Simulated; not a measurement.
Input file:

```yaml
crystal:
  lattice:
    - [3.0473530166, 0.0, 0.0]
    - [-1.5236765083, 6.1387429783, 0.0]
    - [0.0, 0.0, 25.0527521683]
  atoms:
    - { symbol: O, position: [0.9593129846, 0.9186259691, 0.2993683069] }
    - { symbol: Ga, position: [0.2257285575, 0.4514571151, 0.32081444] }
    - { symbol: O, position: [0.6447253204, 0.2894506408, 0.3323605694] }
    - { symbol: Ga, position: [0.488798338, 0.977596676, 0.3455391986] }
    - { symbol: O, position: [0.3345786376, 0.6691572752, 0.3732017328] }
    - { symbol: O, position: [0.0022043919, 0.0044087838, 0.4014865726] }
    - { symbol: Ga, position: [0.8479846915, 0.6959693829, 0.4291491068] }
    - { symbol: O, position: [0.6920577091, 0.3841154182, 0.442327736] }
    - { symbol: Ga, position: [0.111054472, 0.2221089439, 0.4538738654] }
    - { symbol: O, position: [0.3774700449, 0.7549400899, 0.4753199985] }
    - { symbol: O, position: [0.0715739944, 0.1431479888, 0.5246800015] }
    - { symbol: Ga, position: [0.3379895674, 0.6759791347, 0.5461261346] }
    - { symbol: O, position: [0.7569863302, 0.5139726604, 0.557672264] }
    - { symbol: Ga, position: [0.6010593479, 0.2021186957, 0.5708508932] }
    - { symbol: O, position: [0.4468396474, 0.8936792949, 0.5985134274] }
    - { symbol: O, position: [0.1144654017, 0.2289308034, 0.6267982672] }
    - { symbol: Ga, position: [0.9602457013, 0.9204914026, 0.6544608014] }
    - { symbol: O, position: [0.8043187189, 0.6086374379, 0.6676394306] }
    - { symbol: Ga, position: [0.2233154818, 0.4466309636, 0.67918556] }
    - { symbol: O, position: [0.4897310548, 0.9794621095, 0.7006316931] }
basis:
  ecutwfc: 420
kpoints:
  mp_grid: { grid: [9, 5, 1] }
hamiltonian:
  xc: pbesol
scf:
  occupations: { method: gaussian, width: 0.05 }
output:
  forces: true
  eigenvalues: true
  write_density: true
  write_potential: true
  elf: true
  volumetric_format: npy
relax:
  adjacent_minimum: "off"
  f_tol: 0.02
  max_steps: 60
efield:
  axis: 3
  dipole_correction: true
  ramp_width: 0.04
```

Run as
```bash
dft run input.yaml --threads 2 --pin off --max-ram 5120MiB --backend cpu --events-out ev --progress --plain --runs-dir out
```

The calculation used DFT PBEsol, scalar-relativistic, plane waves, PAW.

Abridged output:

```
Warning: crystal.symmetry: narrowed to the stabiliser of the k-point mesh — unitary ops 2 → 1; excluded 1 operation that carries a point of the 9×5×1 mesh (shift [0, 0, 0]) off the mesh (the run samples exactly the mesh kpoints.mp_grid names, as under crystal.symmetry.detect: false, and its converged state has the mesh's symmetry, not the crystal's; ε∞, the Born charges and the force constants of a linear response (`dielectric:` by the response, `phonons.method: dfpt`) are averaged over those of the crystal's operations that the state keeps within a tolerance, where `mesh_tensors`, `unaveraged_element` or `gamma_mean_max_change_ev_ang2` stands beside them; a row that `dielectric.field_direct ...
Pseudopotentials: kind: paw
Pseudopotential: O, paw, valence charge 6, recommended cutoff 420 eV (normal)
Pseudopotential: Ga, paw, valence charge 13, recommended cutoff 420 eV (normal)
Functional definition: PBEsol
Crystal: 20 atoms, lattice volume = 468.660 Å³
Basis set: ecut = 420 eV, 9131 PW (Γ), exchange–correlation on 48×90×360 points (8 copies of the dense FFT grid, shifted against one another)
Bands: 108, of which v1, the nominal top of the filled ones, is band 88 counted from 1 (87 counted from 0)
Symmetry: 1 space group operations
k-points: 23 of 45 (time reversal used)
Initial density: superposition of atomic densities (neutral atoms: chi_scale 0, normalization atom), corrected by the library's trained network
Initial wavefunctions: pseudopotential atomic-orbital guess
Functional: x = pbesol(κ = 0.804, μ = 0.12345679), c = pbesol(β = 0.046)
SCF iter   1: F=—  HF=-36677.578957 eV  |F-HF|=—  |Δ(HF+E_count)|=         —  Δρ=1.19e-2  dr2=5.11e-1  ethr=1.77e-3  p= 0.000 e·Å  D=-1.04e-11 V/Å  ΔV_dip=0.00 eV  dr2_dipole=3.70e-8  V_vac-E_F(+/−)=5.97/5.97 eV  ⟨swp⟩=6.2  Hψ=10032  notcnv=0  defer=248
efield: sawtooth ramp at fractional position 0.9800 (placed from the atoms, in the widest stretch of the axis that holds none; the zero of the levels goes with the place), width 0.0400; the density the first Hamiltonian is built on has a dipole p =  0.000 e·Å; the dipole correction subtracts the counter field D = -1.04e-11 V/Å, which shifts the + side's vacuum level by +0.00 eV against the − side's; the planar-averaged density in the ramp window peaks in size at 2.2e-5 e/Å³
SCF iter   2: F=—  HF=-36677.739287 eV  |F-HF|=—  |Δ(HF+E_count)|=   1.60e-1  Δρ=1.73e-2  dr2=1.11e0  ethr=2.91e-4  p=0.000 e·Å  D=1.76e-5 V/Å  ΔV_dip= 0.00 eV  dr2_dipole=7.26e-9  V_vac-E_F(+/−)=6.30/6.30 eV  ⟨swp⟩=3.0  Hψ=5409  notcnv=0  defer=356
SCF iter   3: F=—  HF=-36677.474021 eV  |F-HF|=—  |Δ(HF+E_count)|=   2.65e-1  Δρ=5.05e-3  dr2=9.35e-2  ethr=2.91e-4  p=0.000 e·Å  D=8.47e-6 V/Å  ΔV_dip= 0.00 eV  dr2_dipole=1.26e-10  V_vac-E_F(+/−)=6.18/6.18 eV  ⟨swp⟩=2.0  Hψ=4254  notcnv=0  defer=356
SCF iter   4: F=—  HF=-36677.451803 eV  |F-HF|=—  |Δ(HF+E_count)|=   2.22e-2  Δρ=6.75e-4  dr2=1.68e-3  ethr=5.31e-5  p= 0.000 e·Å  D=-1.49e-6 V/Å  ΔV_dip=0.00 eV  dr2_dipole=3.82e-9  V_vac-E_F(+/−)=6.12/6.12 eV  ⟨swp⟩=2.0  Hψ=4255  notcnv=0  defer=356
SCF iter   5: F=—  HF=-36677.451137 eV  |F-HF|=—  |Δ(HF+E_count)|=   6.65e-4  Δρ=2.57e-4  dr2=2.13e-4  ethr=9.53e-7  p= 0.000 e·Å  D=-1.16e-6 V/Å  ΔV_dip=0.00 eV  dr2_dipole=4.02e-9  V_vac-E_F(+/−)=6.13/6.13 eV  ⟨swp⟩=3.0  Hψ=5070  notcnv=0  defer=356
SCF iter   6: F=—  HF=-36677.451166 eV  |F-HF|=—  |Δ(HF+E_count)|=   2.82e-5  Δρ=1.14e-4  dr2=4.03e-5  ethr=1.21e-7  p= 0.000 e·Å  D=-3.69e-7 V/Å  ΔV_dip=0.00 eV  dr2_dipole=1.34e-9  V_vac-E_F(+/−)=6.13/6.13 eV  ⟨swp⟩=2.0  Hψ=4149  notcnv=0  defer=356
SCF iter   7: F=-36677.451197 eV  HF=-36677.451191 eV  |F-HF|=5.26e-6  |Δ(HF+E_count)|=   2.57e-5  Δρ=5.11e-5  dr2=9.12e-6  ethr=5.68e-9  p= 0.000 e·Å  D=-4.90e-7 V/Å  ΔV_dip=0.00 eV  dr2_dipole=6.52e-10  V_vac-E_F(+/−)=6.13/6.13 eV  ⟨swp⟩=24.7  Hψ=30291  notcnv=0
SCF 1 converged in 7 iterations: F = -36677.451197 eV  dr2 = 9.12e-6
relax step   1: F+E_penalty+E_count = -36677.45119667 eV  Δ(F+E_penalty+E_count) = +0.000e0 eV  max|allowed force component| = 1.974e0 eV/Å  Δτ_max = 0.0000 Å  (7 SCF iters, dr2 threshold 1.00e-5 eV, accepted)
Initial density: handed on by an earlier stage of this run
Initial wavefunctions: those handed on with the density
SCF iter   1: F=—  HF=-36678.597220 eV  |F-HF|=—  |Δ(HF+E_count)|=         —  Δρ=1.58e-2  dr2=5.70e-1  ethr=3.24e-4  p= 0.000 e·Å  D=-4.90e-7 V/Å  ΔV_dip=0.00 eV  dr2_dipole=1.61e-10  V_vac-E_F(+/−)=6.13/6.13 eV  ⟨swp⟩=1.1  Hψ=9215  notcnv=0  defer=352
efield: sawtooth ramp at fractional position 0.9800 (handed on by an earlier solve), width 0.0400; the density the first Hamiltonian is built on has a dipole p =  0.000 e·Å; the dipole correction subtracts the counter field D = -4.90e-7 V/Å, which shifts the + side's vacuum level by +0.00 eV against the − side's; the planar-averaged density in the ramp window peaks in size at 6.2e-6 e/Å³
SCF iter   2: F=—  HF=-36678.451799 eV  |F-HF|=—  |Δ(HF+E_count)|=   1.45e-1  Δρ=7.74e-3  dr2=1.26e-1  ethr=3.24e-4  p=0.000 e·Å  D=8.40e-7 V/Å  ΔV_dip= 0.00 eV  dr2_dipole=1.81e-10  V_vac-E_F(+/−)=6.23/6.23 eV  ⟨swp⟩=2.0  Hψ=3035  notcnv=0  defer=352
SCF iter   3: F=—  HF=-36678.425288 eV  |F-HF|=—  |Δ(HF+E_count)|=   2.65e-2  Δρ=2.97e-3  dr2=4.41e-2  ethr=7.14e-5  p= 0.000 e·Å  D=-4.90e-6 V/Å  ΔV_dip=0.00 eV  dr2_dipole=2.53e-9  V_vac-E_F(+/−)=6.36/6.36 eV  ⟨swp⟩=2.0  Hψ=4034  notcnv=0  defer=352
SCF iter   4: F=—  HF=-36678.419218 eV  |F-HF|=—  |Δ(HF+E_count)|=   6.07e-3  Δρ=1.24e-3  dr2=8.11e-3  ethr=2.51e-5  p=0.000 e·Å  D=5.85e-7 V/Å  ΔV_dip= 0.00 eV  dr2_dipole=1.52e-10  V_vac-E_F(+/−)=6.31/6.31 eV  ⟨swp⟩=2.2  Hψ=4776  notcnv=0  defer=339
SCF iter   5: F=—  HF=-36678.418334 eV  |F-HF|=—  |Δ(HF+E_count)|=   8.84e-4  Δρ=3.44e-4  dr2=4.59e-4  ethr=4.61e-6  p=0.000 e·Å  D=3.93e-7 V/Å  ΔV_dip= 0.00 eV  dr2_dipole=3.66e-12  V_vac-E_F(+/−)=6.33/6.33 eV  ⟨swp⟩=2.0  Hψ=3939  notcnv=0  defer=339
SCF iter   6: F=—  HF=-36678.418291 eV  |F-HF|=—  |Δ(HF+E_count)|=   4.22e-5  Δρ=1.25e-4  dr2=4.01e-5  ethr=5.68e-8  p=0.000 e·Å  D=3.36e-7 V/Å  ΔV_dip= 0.00 eV  dr2_dipole=6.90e-12  V_vac-E_F(+/−)=6.33/6.33 eV  ⟨swp⟩=23.9  Hψ=30554  notcnv=0
SCF iter   7: F=-36678.418309 eV  HF=-36678.418309 eV  |F-HF|=2.48e-7  |Δ(HF+E_count)|=   1.73e-5  Δρ=4.35e-5  dr2=5.21e-6  ethr=2.28e-8  p= 0.000 e·Å  D=-2.61e-7 V/Å  ΔV_dip=0.00 eV  dr2_dipole=1.65e-11  V_vac-E_F(+/−)=6.33/6.33 eV  ⟨swp⟩=15.7  Hψ=26699  notcnv=0
SCF 2 converged in 7 iterations: F = -36678.418309 eV  dr2 = 5.21e-6
relax step   2: F+E_penalty+E_count = -36678.41830894 eV  Δ(F+E_penalty+E_count) = -9.671e-1 eV  max|allowed force component| = 1.472e0 eV/Å  Δτ_max = 0.1945 Å  (7 SCF iters, dr2 threshold 1.00e-4 eV, accepted)
   ...
SCF iter   2: F=—  HF=-36679.309438 eV  |F-HF|=—  |Δ(HF+E_count)|=   5.07e-3  Δρ=1.79e-3  dr2=5.50e-3  ethr=1.22e-5  p=0.000 e·Å  D=1.23e-7 V/Å  ΔV_dip= 0.00 eV  dr2_dipole=9.29e-12  V_vac-E_F(+/−)=6.62/6.62 eV  ⟨swp⟩=2.2  Hψ=4001  notcnv=0  defer=295
SCF iter   3: F=—  HF=-36679.308935 eV  |F-HF|=—  |Δ(HF+E_count)|=   5.03e-4  Δρ=8.36e-4  dr2=3.10e-3  ethr=3.12e-6  p= 0.000 e·Å  D=-7.08e-7 V/Å  ΔV_dip=0.00 eV  dr2_dipole=9.13e-12  V_vac-E_F(+/−)=6.64/6.64 eV  ⟨swp⟩=2.0  Hψ=4172  notcnv=0  defer=295
SCF iter   4: F=—  HF=-36679.308322 eV  |F-HF|=—  |Δ(HF+E_count)|=   6.13e-4  Δρ=1.31e-4  dr2=6.35e-5  ethr=1.76e-6  p= 0.000 e·Å  D=-3.62e-7 V/Å  ΔV_dip=0.00 eV  dr2_dipole=3.83e-14  V_vac-E_F(+/−)=6.64/6.64 eV  ⟨swp⟩=2.0  Hψ=3978  notcnv=0  defer=295
SCF iter   5: F=—  HF=-36679.308160 eV  |F-HF|=—  |Δ(HF+E_count)|=   1.61e-4  Δρ=8.21e-5  dr2=2.81e-5  ethr=3.61e-8  p= 0.000 e·Å  D=-2.20e-7 V/Å  ΔV_dip=0.00 eV  dr2_dipole=1.32e-12  V_vac-E_F(+/−)=6.64/6.64 eV  ⟨swp⟩=3.0  Hψ=4524  notcnv=0  defer=295
SCF iter   6: F=—  HF=-36679.308155 eV  |F-HF|=—  |Δ(HF+E_count)|=   5.59e-6  Δρ=1.65e-5  dr2=7.26e-7  ethr=1.60e-8  p= 0.000 e·Å  D=-3.35e-7 V/Å  ΔV_dip=0.00 eV  dr2_dipole=1.60e-12  V_vac-E_F(+/−)=6.64/6.64 eV  ⟨swp⟩=2.0  Hψ=3978  notcnv=0  defer=295
SCF iter   7: F=-36679.308155 eV  HF=-36679.308155 eV  |F-HF|=1.61e-8  |Δ(HF+E_count)|=   4.61e-7  Δρ=6.73e-6  dr2=1.64e-7  ethr=2.50e-10  p= 0.000 e·Å  D=-6.65e-7 V/Å  ΔV_dip=0.00 eV  dr2_dipole=9.29e-13  V_vac-E_F(+/−)=6.64/6.64 eV  ⟨swp⟩=21.7  Hψ=24398  notcnv=0
SCF 9 converged in 7 iterations: F = -36679.308155 eV  dr2 = 1.64e-7
relax step   9: F+E_penalty+E_count = -36679.30815521 eV  Δ(F+E_penalty+E_count) = +2.410e-4 eV  max|allowed force component| = 6.225e-2 eV/Å  Δτ_max = 0.0248 Å  (7 SCF iters, dr2 threshold 4.40e-7 eV, rejected (line search))
SCF iter   1: F=—  HF=-36679.312256 eV  |F-HF|=—  |Δ(HF+E_count)|=         —  Δρ=2.22e-3  dr2=9.45e-3  ethr=5.01e-5  p= 0.000 e·Å  D=-6.65e-7 V/Å  ΔV_dip=0.00 eV  dr2_dipole=1.99e-11  V_vac-E_F(+/−)=6.64/6.64 eV  ⟨swp⟩=2.0  Hψ=5244  notcnv=0  defer=299
efield: sawtooth ramp at fractional position 0.9800 (handed on by an earlier solve), width 0.0400; the density the first Hamiltonian is built on has a dipole p =  0.000 e·Å; the dipole correction subtracts the counter field D = -6.65e-7 V/Å, which shifts the + side's vacuum level by +0.00 eV against the − side's; the planar-averaged density in the ramp window peaks in size at 1.5e-5 e/Å³
SCF iter   2: F=—  HF=-36679.309969 eV  |F-HF|=—  |Δ(HF+E_count)|=   2.29e-3  Δρ=1.11e-3  dr2=2.38e-3  ethr=5.37e-6  p= 0.000 e·Å  D=-5.18e-7 V/Å  ΔV_dip=0.00 eV  dr2_dipole=1.62e-11  V_vac-E_F(+/−)=6.63/6.63 eV  ⟨swp⟩=2.0  Hψ=2978  notcnv=0  defer=299
SCF iter   3: F=—  HF=-36679.309720 eV  |F-HF|=—  |Δ(HF+E_count)|=   2.49e-4  Δρ=6.01e-4  dr2=1.63e-3  ethr=1.35e-6  p=0.000 e·Å  D=7.38e-7 V/Å  ΔV_dip= 0.00 eV  dr2_dipole=8.17e-12  V_vac-E_F(+/−)=6.62/6.62 eV  ⟨swp⟩=2.0  Hψ=4164  notcnv=0  defer=299
SCF iter   4: F=—  HF=-36679.309413 eV  |F-HF|=—  |Δ(HF+E_count)|=   3.07e-4  Δρ=9.28e-5  dr2=3.06e-5  ethr=9.28e-7  p=0.000 e·Å  D=3.09e-7 V/Å  ΔV_dip= 0.00 eV  dr2_dipole=5.63e-14  V_vac-E_F(+/−)=6.63/6.63 eV  ⟨swp⟩=2.0  Hψ=3979  notcnv=0  defer=299
SCF iter   5: F=—  HF=-36679.309244 eV  |F-HF|=—  |Δ(HF+E_count)|=   1.69e-4  Δρ=4.73e-5  dr2=8.99e-6  ethr=1.74e-8  p=0.000 e·Å  D=2.95e-7 V/Å  ΔV_dip= 0.00 eV  dr2_dipole=1.65e-14  V_vac-E_F(+/−)=6.63/6.63 eV  ⟨swp⟩=3.1  Hψ=4605  notcnv=0  defer=299
SCF iter   6: F=—  HF=-36679.309242 eV  |F-HF|=—  |Δ(HF+E_count)|=   1.63e-6  Δρ=1.21e-5  dr2=4.04e-7  ethr=5.11e-9  p=0.000 e·Å  D=2.65e-7 V/Å  ΔV_dip= 0.00 eV  dr2_dipole=1.20e-14  V_vac-E_F(+/−)=6.63/6.63 eV  ⟨swp⟩=2.0  Hψ=4029  notcnv=0  defer=299
SCF iter   7: F=-36679.309243 eV  HF=-36679.309243 eV  |F-HF|=2.89e-8  |Δ(HF+E_count)|=   1.44e-7  Δρ=4.71e-6  dr2=7.69e-8  ethr=5.68e-11  p=0.000 e·Å  D=3.05e-7 V/Å  ΔV_dip= 0.00 eV  dr2_dipole=1.13e-13  V_vac-E_F(+/−)=6.62/6.62 eV  ⟨swp⟩=20.1  Hψ=23279  notcnv=0
SCF 10 converged in 7 iterations: F = -36679.309243 eV  dr2 = 7.69e-8
relax step  10: F+E_penalty+E_count = -36679.30924252 eV  Δ(F+E_penalty+E_count) = -8.463e-4 eV  max|allowed force component| = 1.393e-2 eV/Å  Δτ_max = 0.0120 Å  (7 SCF iters, accepted)
WARN: The output density's exchange-correlation potential varies sharply where the density is thin. Do not read a vacuum level from v_tot or v_xc, or from such a field of the output density. On a cell that repeats whose density bears no net charge and no dipole along the vacuum's axis use v_es (v_loc + v_h of the components); under efield.dipole_correction with no amplitude use v_es + v_field, which holds any external_charges[].barrier, or the levels of the report's work_function block, which leave it out; under a non-zero efield.amplitude the vacuum is tilted and has no level; on a cell that repeats and bears such a dipole with no correction it is tilted too, and efield.dipole_correction wi ...
SCF converged after 7 iterations
Free energy (F): -36679.309243 eV
Harris-Foulkes:  -36679.309243 eV  (|F-HF|=2.89e-8)
Internal energy: -36679.309243 eV  (E = F + TS)
E sigma→0 (E₀):  -36679.309243 eV
Fermi energy:    0.605601 eV
Dipole field:    D = 0.000000 V/Å  (p = 0.000000 e·Å, saw-weighted, corrected)
Work function:   Φ+ = 6.6249 eV   Φ− = 6.6249 eV
Levels:          The Fermi level and band energies are counted from a zero that moves with the ramp; work functions are not
--- Per-component energies (eV) ---
  E_band       = -1757.120084
  E_kinetic    = 3020.699057
  E_local      = -210301.877890  (includes V_loc(G=0)·N_el)
  E_nonlocal   = 4045.577324
  E_hartree    = 103436.188186
  E_xc         = -1407.185431
  E_vxc        = -1569.434260  (∫ρ·V_xc dr)
  E_paw        = -17487.107724  (= ΣΔE_a)
  E_vpaw       = -3824.476247  (= ΣTr[D̂ρ^β])
  E_aug_tail   = 0.028049  (compensation charges beyond the density's cutoff)
  E_efield     = 0.000000  (sawtooth field / dipole correction)
  E_vefield    =  0.000000  (∫n·V_field dr)
  E_ewald      = 82007.041909
  E_core_change = 7.327277  (= ΣΔE_core)
  E_smearing   =  0.000000  (= −TS)
--- Forces (eV/Å), atoms counted from 1 ---
  atom   1  O     -0.00000212    -0.00109904    -0.00531882
  atom   2  Ga     0.00000115     0.00672912     0.01045805
  atom   3  O     -0.00000381    -0.01365343    -0.00658636
  atom   4  Ga     0.00002626     0.00102483     0.00500602
  atom   5  O      0.00000063     0.00261810     0.00001677
  atom   6  O     -0.00001826     0.00088522    -0.00289225
  atom   7  Ga     0.00000082    -0.00320090     0.00494886
  atom   8  O     -0.00000052     0.00031571     0.00092866
  atom   9  Ga     0.00000055    -0.00136022     0.01392769
  atom  10  O     -0.00000424    -0.00171658     0.00567792
  atom  11  O      0.00000426     0.00171472    -0.00567182
  atom  12  Ga    -0.00000053     0.00135945    -0.01393353
  atom  13  O      0.00000051    -0.00031560    -0.00092774
  atom  14  Ga    -0.00000083     0.00320201    -0.00495209
  atom  15  O      0.00001812    -0.00088470     0.00289992
  atom  16  O     -0.00000060    -0.00261685    -0.00001153
  atom  17  Ga    -0.00002606    -0.00102326    -0.00500967
  atom  18  O      0.00000373     0.01365654     0.00658732
  atom  19  Ga    -0.00000109    -0.00673442    -0.01046560
  atom  20  O      0.00000206     0.00109821     0.00531713
--- Band table (eV; the first three rows and the last of 23) ---
  k-point 0: bands = ["-19.7314", "-19.6805", "-19.2629", "-19.1460", "-18.4891", "-18.3971", "-18.0803", "-18.0251", "-17.7374", "-17.7163", "-16.6691", "-16.6650", "-14.7519", "-14.7519", "-14.6464", "-14.6462", "-14.5621", "-14.5620", "-14.5038", "-14.4940", "-14.3180", "-14.3109", "-13.6641", "-13.6421", "-13.6404", "-13.5919", "-13.5548", "-13.5521", "-13.5227", "-13.5220", "-13.4011", "-13.3748", "-13.3168", "-13.3151", "-13.2976", "-13.2438", "-13.2403", "-13.2335", "-13.1654", "-13.0874", "-12.9748", "-12.9034", "-12.9032", "-12.8825", "-12.7832", "-12.7716", "-12.7224", "-12.7001", "-12.6279", "-12.6278", "-12.3065", "-12.3020", "-7.6801", "-7.1995", "-6.3312", "-6.1732", "-5.5695", ...
  k-point 1: bands = ["-19.6913", "-19.6479", "-19.2681", "-19.1740", "-18.5144", "-18.4419", "-18.1166", "-17.9940", "-17.7303", "-17.7053", "-16.6728", "-16.6679", "-14.7522", "-14.7522", "-14.6454", "-14.6452", "-14.5621", "-14.5621", "-14.5038", "-14.4926", "-14.3274", "-14.3208", "-13.6694", "-13.6466", "-13.6394", "-13.5894", "-13.5691", "-13.5468", "-13.5238", "-13.5209", "-13.4212", "-13.3848", "-13.3232", "-13.3179", "-13.3150", "-13.2894", "-13.2413", "-13.2375", "-13.2157", "-13.1101", "-12.9289", "-12.9033", "-12.9032", "-12.8002", "-12.7893", "-12.7787", "-12.6914", "-12.6272", "-12.6272", "-12.6168", "-12.2890", "-12.2806", "-7.5773", "-7.1110", "-6.5273", "-5.9683", "-5.6945", ...
  k-point 2: bands = ["-19.6090", "-19.5839", "-19.2833", "-19.2441", "-18.5489", "-18.5117", "-18.1518", "-17.9711", "-17.7176", "-17.6911", "-16.6786", "-16.6725", "-14.7527", "-14.7527", "-14.6437", "-14.6436", "-14.5621", "-14.5621", "-14.5038", "-14.4903", "-14.3420", "-14.3367", "-13.6820", "-13.6513", "-13.6401", "-13.5903", "-13.5806", "-13.5439", "-13.5244", "-13.5203", "-13.4554", "-13.4064", "-13.3767", "-13.3388", "-13.3190", "-13.3151", "-13.2373", "-13.2332", "-13.2057", "-13.1628", "-12.9033", "-12.9030", "-12.8609", "-12.7956", "-12.7920", "-12.7630", "-12.6262", "-12.6261", "-12.6257", "-12.5126", "-12.2512", "-12.2343", "-7.3819", "-7.0011", "-6.5653", "-6.1225", "-5.4615", ...
  k-point 22: bands = ["-19.1087", "-19.1081", "-18.7390", "-18.7312", "-18.2570", "-18.1583", "-18.0298", "-17.9855", "-17.5060", "-17.4895", "-16.4222", "-16.4222", "-14.7605", "-14.7597", "-14.6869", "-14.6868", "-14.6127", "-14.6127", "-14.3184", "-14.3171", "-13.8921", "-13.8899", "-13.5621", "-13.5166", "-13.4851", "-13.4818", "-13.4792", "-13.4437", "-13.4130", "-13.4010", "-13.3743", "-13.3596", "-13.3328", "-13.3088", "-13.2700", "-13.2497", "-13.1177", "-13.1072", "-12.9494", "-12.8746", "-12.8142", "-12.7956", "-12.7615", "-12.7612", "-12.7524", "-12.7512", "-12.5998", "-12.5906", "-12.5677", "-12.5282", "-11.8611", "-11.8528", "-7.7774", "-7.7039", "-7.3108", "-7.0456", "-6.9525" ...
--- Relaxed structure (10 steps of the walk, 9 accepted, 0 SCFs on fresh bases) ---
  F+E_penalty+E_count = -36679.30924252 eV   max|allowed force component| = 1.393e-2 eV/Å
  atoms:
    - { symbol: O, position: [0.93459181, 0.86916546, 0.29677241] }
    - { symbol: Ga, position: [0.20627517, 0.41254386, 0.33491624] }
    - { symbol: O, position: [0.63842199, 0.27683775, 0.31642871] }
    - { symbol: Ga, position: [0.46857466, 0.93713175, 0.33222030] }
    - { symbol: O, position: [0.32514475, 0.65028720, 0.37649818] }
    - { symbol: O, position: [0.00061773, 0.00124491, 0.39923245] }
    - { symbol: Ga, position: [0.85182929, 0.70365792, 0.43013881] }
    - { symbol: O, position: [0.68947167, 0.37894786, 0.43779734] }
    - { symbol: Ga, position: [0.10654727, 0.21309805, 0.45191144] }
    - { symbol: O, position: [0.37612653, 0.75225375, 0.47663914] }
    - { symbol: O, position: [0.07291750, 0.14583441, 0.52336083] }
    - { symbol: Ga, position: [0.34249671, 0.68499003, 0.54808854] }
    - { symbol: O, position: [0.75957232, 0.51914024, 0.56220264] }
    - { symbol: Ga, position: [0.59721473, 0.19443019, 0.56986117] }
    - { symbol: O, position: [0.44842627, 0.89684321, 0.60076751] }
    - { symbol: O, position: [0.12389929, 0.24780089, 0.62350181] }
    - { symbol: Ga, position: [0.98046943, 0.96095630, 0.66777968] }
    - { symbol: O, position: [0.81062205, 0.62125024, 0.68357131] }
    - { symbol: Ga, position: [0.24276886, 0.48554411, 0.66508381] }
    - { symbol: O, position: [0.51445226, 1.02892256, 0.70322758] }
```

The relaxation met its thresholds.

The run took 7.7 min on 2 threads of Intel(R) Xeon(R) 6975P-C (Granite Rapids), with other jobs on the host, peak memory 1.6 GiB.